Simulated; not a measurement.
The geometry is COD entry 9008867, unchecked; take it as a test cell. The listed cell was then made from it by scaling, straining or moving an atom.

CuI: DFT, LDA, all-electron PAW with datasets made for the crystal, scalar-relativistic. What sets it apart from a plain run of this crystal: zz strain of +2 %.

Command: `dft run input.yaml --threads 1 --pin off --max-ram 4096MiB --backend cpu --events-out ev --progress --plain --runs-dir out` The run took 26 s on 1 thread of Arm Neoverse V2, with other jobs on the host, peak memory 0.82 GiB.

```yaml
crystal:
  lattice:
    - [4.3100002207, 0.0, 0.0]
    - [-2.1550001104, 3.7325696814, 0.0]
    - [0.0, 0.0, 7.2318]
  atoms:
    - { symbol: Cu, position: [0.3333333333, 0.6666666667, 0.0] }
    - { symbol: Cu, position: [0.6666666667, 0.3333333333, 0.5] }
    - { symbol: I, position: [0.3333333333, 0.6666666667, 0.385] }
    - { symbol: I, position: [0.6666666667, 0.3333333333, 0.885] }
kpoints:
  mp_grid: { grid: [10, 10, 5] }
scf:
  occupations: { method: fermi_dirac, width: 0.05 }
hamiltonian:
  xc: lda
  pseudopotentials: { kind: all_electron, datasets: crystal }
output:
  forces: true
  stress: true
  eigenvalues: true
  efg: { contact_densities: true }
```

Output:

```
hamiltonian.pseudopotentials.datasets: crystal makes datasets for this crystal and solves the spheres of its atoms anew in each pass: cutoff 220.0 eV, the density's 1100.0 eV; for an error of 0.50 meV an atom under PBE, 2.0 meV for the cell; an energy difference from a run of another recipe may be off by several times the error for the cell, under r2SCAN by more, where some 0.1 meV an atom stays at smaller errors; Cu in spheres of 1.376 Å, 11 of its electrons in bands, 8 on its site; I in spheres of 1.244 Å, 7 of its electrons in bands, 10 on its site; only band paths and densities of states list, in semicore columns, the levels of the semicore shells that are solved separately: 3s of Cu, 3p of Cu, 4d of I
I: output.efg is read without spin–orbit coupling, which moves field gradients at and beside such atoms by some per cent and up to a factor of two; PAW files take it under magnetization.noncollinear and magnetization.spin_orbit
Engine: dft
Pseudopotentials: kind: all_electron
Pseudopotential: Cu, paw, valence charge 19, recommended cutoff 220 eV (normal), Koelling and Harmon's equation, gaussian nucleus
Pseudopotential: I, paw, valence charge 17, recommended cutoff 220 eV (normal), Koelling and Harmon's equation, gaussian nucleus
Functional definition: SPW92
  exchange = slater_x
  correlation = pw_c
Crystal: 4 atoms, lattice volume = 116.341 Å³
Basis set: ecut = 220 eV, 881 PW (Γ)
Bands: 22, of which v1, the nominal top of the filled ones, is band 18 counted from 1 (17 counted from 0)
Symmetry: 12 space group operations
Space group: P63mc (ITA 186), of the structure as read, at distance tolerance 4.9e-5 Å
k-points: 42 of 500 (time reversal used)
Non-local potential: Cu, projectors of the file, l = 0: 1, l = 1: 1, l = 2: 2
Non-local potential: I, projectors of the file, l = 0: 1, l = 1: 1
PAW form: soft (Blöchl's): semilocal exchange-correlation on the pseudo side does not see the compensation charge
PAW one-centre angular grid: Cu, 590 points (default); XC on its mesh's 1925 points in the sphere
PAW one-centre angular grid: I, 110 points (default); XC on its mesh's 1825 points in the sphere
Initial density: superposition of atomic densities (neutral atoms: chi_scale 0, normalization atom)
Initial wavefunctions: pseudopotential atomic-orbital guess
Functional: x = slater, c = lda
iter 1 solved again at ethr=8.46e-3 eV; its pass at ethr=1.00e-1 eV (dr2=3.05e0 eV) is discarded
SCF iter   1: F=—  HF=-476900.573443 eV  |F-HF|=—  |Δ(HF+E_count)|=         —  Δρ=4.10e-2  dr2=1.90e0  ethr=8.46e-3  ⟨swp⟩=4.7  Hψ=5469  notcnv=0
preconditioner: auto → Resta (q_TF=auto, 2.244 Å⁻¹)  ε∞=10.1  [insulator: Δε(μ)=0.177 eV  Ē_g=6.850 eV  σ=0.050 eV  W_gap=0.61  n_scr=22 (ndim 8)  ℏωp=20.7 eV  f_vac=0.027  D(μ)=0.04/eV (n_scr^D=0)  ε∞_Penn≈10.1]
SCF iter   2: F=—  HF=-476900.536131 eV  |F-HF|=—  |Δ(HF+E_count)|=   3.73e-2  Δρ=1.63e-2  dr2=3.53e-1  ethr=5.28e-3  ⟨swp⟩=4.0  Hψ=2756  notcnv=0  defer=3
SCF iter   3: F=—  HF=-476900.037128 eV  |F-HF|=—  |Δ(HF+E_count)|=   4.99e-1  Δρ=1.26e-2  dr2=1.70e-1  ethr=9.81e-4  ⟨swp⟩=4.2  Hψ=2915  notcnv=0  defer=2
iter 4 solved again at ethr=2.46e-5 eV; its pass at ethr=4.73e-4 eV (dr2=8.86e-3 eV) is discarded
SCF iter   4: F=—  HF=-476899.978543 eV  |F-HF|=—  |Δ(HF+E_count)|=   5.86e-2  Δρ=2.62e-3  dr2=8.05e-3  ethr=2.46e-5  ⟨swp⟩=3.1  Hψ=4285  notcnv=0
eigensolver tolerance schedule: the retry pair's looser diagonalisation over-reported the residual by 0.10 of it (diagonalisation noise at 0.11 of the residual, at the tolerance the schedule requests for it); recorded, not acted on — ethr = c·dr2/N_el stays at c = 1.0e-1
SCF iter   5: F=—  HF=-476899.978615 eV  |F-HF|=—  |Δ(HF+E_count)|=   7.21e-5  Δρ=1.18e-3  dr2=1.88e-3  ethr=2.23e-5  ⟨swp⟩=3.0  Hψ=1851  notcnv=0  defer=1
SCF iter   6: F=—  HF=-476899.980393 eV  |F-HF|=—  |Δ(HF+E_count)|=   1.78e-3  Δρ=6.42e-4  dr2=6.83e-4  ethr=5.22e-6  ⟨swp⟩=3.1  Hψ=2452  notcnv=0  defer=3
SCF iter   7: F=—  HF=-476899.980320 eV  |F-HF|=—  |Δ(HF+E_count)|=   7.24e-5  Δρ=2.27e-4  dr2=1.19e-4  ethr=1.90e-6  ⟨swp⟩=2.9  Hψ=1753  notcnv=0  defer=2
SCF iter   8: F=—  HF=-476899.980306 eV  |F-HF|=—  |Δ(HF+E_count)|=   1.46e-5  Δρ=7.79e-5  dr2=1.87e-5  ethr=3.31e-7  ⟨swp⟩=3.0  Hψ=1958  notcnv=0  defer=2
SCF iter   9: F=—  HF=-476899.980318 eV  |F-HF|=—  |Δ(HF+E_count)|=   1.23e-5  Δρ=1.04e-4  dr2=1.28e-5  ethr=5.18e-8  ⟨swp⟩=4.0  Hψ=2581  notcnv=0  defer=1
SCF iter  10: F=—  HF=-476899.980313 eV  |F-HF|=—  |Δ(HF+E_count)|=   4.77e-6  Δρ=2.22e-5  dr2=6.55e-7  ethr=3.57e-8  ⟨swp⟩=3.0  Hψ=2104  notcnv=0  defer=1
SCF iter  11: F=-476899.980313 eV  HF=-476899.980313 eV  |F-HF|=9.66e-9  |Δ(HF+E_count)|=   1.42e-7  Δρ=3.06e-6  dr2=1.62e-8  ethr=1.82e-9  ⟨swp⟩=3.5  Hψ=2174  notcnv=0
SCF 1 converged in 11 iterations: F = -476899.980305 eV  dr2 = 1.62e-8
  Residual-converged pass: ⟨swp⟩=4.1  Hψ=3056  notcnv=0  max |occ|·‖R‖ = 6.6e-6 eV (tolerance 6.7e-6 eV)  dr2=1.54e-8  dr2_onsite=1.73e-8  max |Δocc| = 1.0e-11
  greatest PAW one-centre occupation: 0.954 electrons in one spin orbital (limit 2), on the Cu atom at site 1 (counted from 0), in its partial waves of l = 2
SCF converged after 11 iterations
Free energy (F): -476899.980305 eV
Harris-Foulkes:  -476899.980305 eV  (|F-HF|=9.66e-9)
Internal energy: -476899.980303 eV  (E = F + TS)
E sigma→0 (E₀):  -476899.980304 eV
Entropy (-TS):   -0.000002 eV (-0.000 meV/atom)
Past the cutoff: the bands carry plane waves up to 1.75 times it, of which those up to 1.5 times it add -0.000449 eV an atom, each by itself; the spheres take 0.000533 eV an atom off the energy for waves past 1.75 times it
By the cutoff:   a pressure is off by up to 0.008 GPa (1.2 times the spheres' own share and the shells' term, over an atom's volume, and 0.004 GPa: a bound that held against runs at twice the plane waves)
Past the cutoffs: a stress includes 0.0033 GPa for waves and charges beyond them, in addition to the slope of what the spheres take
In the spheres:  the bands' charges fall short by 1.5e-6 e at most (sound up to 1e-3), those of shells solved beside the bands by 3.0e-7 e (sound up to 5e-4)
Fermi energy:    8.763409 eV
--- Per-component energies (eV) ---
  The terms above E_closure are by the made datasets' own strengths, without shells solved beside the bands.
--- Forces (eV/Å), atoms counted from 1 ---
  atom   1  Cu    -0.00000000    -0.00000000     0.08334705
  atom   2  Cu    -0.00000000     0.00000000     0.08334705
  atom   3  I     -0.00000000     0.00000000    -0.08335346
  atom   4  I      0.00000000    -0.00000000    -0.08335346
  max |Σ_I F_I| component: 1.28e-5 eV/Å
--- Stress (GPa, compression-positive) ---
       -4.995077      -0.000000       0.000000
       -0.000000      -4.995077       0.000000
        0.000000       0.000000      -6.105392
  P = ⅓ Tr σ = -5.3652 GPa (-53.652 kbar)
  It holds what live shells' own plane waves past their cutoff add
--- PAW observables at the nuclei: V_zz in 10²¹ V/m², potentials from the cell's mean, atoms counted from 1 ---
  atom   1  Cu V_zz =    +1.116554   η = 0.0000   by run symmetry: allowed
            electrostatic potential = -3751.325360 V   contact ρ = 146830.780882 e/Å³
  atom   2  Cu V_zz =    +1.116554   η = 0.0000   by run symmetry: allowed
            electrostatic potential = -3751.325360 V   contact ρ = 146830.780882 e/Å³
  atom   3  I  V_zz =    -2.549733   η = 0.0000   by run symmetry: allowed
            electrostatic potential = -8882.643521 V   contact ρ = 1597420.463667 e/Å³
  atom   4  I  V_zz =    -2.549733   η = 0.0000   by run symmetry: allowed
            electrostatic potential = -8882.643521 V   contact ρ = 1597420.463667 e/Å³
--- Band table (eV; the first three rows and the last of 42) ---
  k-point 0: bands = ["-5.5878", "-5.1428", "3.0464", "4.7205", "4.7205", "4.7531", "4.7531", "4.9218", "6.4553", "6.4553", "6.5501", "6.5501", "6.6089", "7.7321", "7.7321", "8.0734", "8.2868", "8.2868", "9.1536", "10.1358"]
  k-point 1: bands = ["-5.5491", "-5.1896", "3.2047", "4.7165", "4.7224", "4.7224", "4.7488", "4.7488", "6.4666", "6.4666", "6.5437", "6.5437", "6.6798", "7.6756", "7.7790", "7.7790", "8.2276", "8.2276", "9.7053", "10.1944"]
  k-point 2: bands = ["-5.4443", "-5.3074", "3.6350", "4.2086", "4.7285", "4.7285", "4.7386", "4.7386", "6.4942", "6.4942", "6.5239", "6.5239", "6.8831", "7.2093", "7.9079", "7.9079", "8.0791", "8.0791", "10.2958", "10.3296"]
  k-point 41: bands = ["-4.9734", "-4.9543", "3.1460", "3.1663", "4.0002", "4.1242", "4.8726", "4.9291", "6.3782", "6.4012", "6.5322", "6.5465", "6.6672", "6.6804", "6.7805", "6.8714", "7.1706", "7.2542", "11.3506", "11.5088"]
```
